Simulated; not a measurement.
Runs of the program on GdPd3. It takes space group Pm-3m (No. 221, cubic). The conventional cell has a = 4.080 Å, b = 4.080 Å, c = 4.080 Å, α = 90.00°, β = 90.00°, γ = 90.00°. Gd (site symmetry m-3m) is surrounded by 12 Pd at 2.88 Å. Pd (site symmetry 4/mmm) has 4 Gd at 2.88 Å and 8 Pd at 2.88 Å as nearest neighbours.

```csv
task,level,cell,k mesh,cutoff (eV),atoms under strain,mesh quality,gap on the mesh (eV),pressure (GPa),moment (μB),relaxed volume (Å³/atom)
relaxation of cell and atoms,r2SCAN+rVV10,relaxed,7 × 7 × 7,500,-,not flagged,-,0.0,7.06,17.13
single point,PBE,as given,3 × 3 × 3,420,-,coarse,none,7.1,7.06,-
phonons,PBEsol,as given,6 × 6 × 6,420,-,not flagged,none,-,(b),-
relaxation of cell and atoms,BLYP,relaxed,7 × 7 × 7,420,-,not flagged,-,0.0,(a),18.94
elastic constants,PBE,as given,6 × 6 × 6,420,clamped,not flagged,none,7.0,7.17,-
```

Alike in all rows: potentials or basis built-in PAW; spin collinear, ferromagnetic start; smearing fermi-dirac 0.05 eV.

Estimate the missing entries.

(a) 7.03; (b) 7.18.

Caveats: some runs use coarse meshes; spin-orbit coupling is left out, which moves the levels of the heavy elements; without U or exact exchange the f levels are misplaced, which can close gaps and shift moments and volumes; the PAW data sets come from PBE, with cores solved anew for the run's functional, which leaves a small shift of forces and pressure (some runs); the plane-wave basis is chosen anew once the cell has moved, so the energies of steps on either side of that aren't comparable (some runs); the magnetic or orbital state may not be the lowest (some runs); the volume moved by +12 % from the deposited cell, more than functionals usually miss (some runs); the cell is more than 3 GPa from zero pressure, which shifts response properties (some runs).

A k mesh can miss the band edges, and the runs leave out spin-orbit coupling on Gd, Pd.

A gap of «none» marks a metal or a gap under the smearing width.

Run times: 5 timed runs behind this needed 6.6 s to 4.4 min of wall time each (median 2.4 min), on 2 threads of AMD EPYC (Zen 3). For example: PBE single point (4 atoms), 6.6 s; BLYP cell relaxation (4 atoms), 82 s; PBE elastic-constant run (4 atoms), 2.6 min; PBEsol phonon run, 4.4 min. Launch command: `dft run input.yaml --threads 2 --pin off --max-ram 5120MiB --backend cpu --events-out ev --progress --plain --runs-dir out`. This isn't a like-for-like benchmark. The hosts were shared, and the program was a development build.
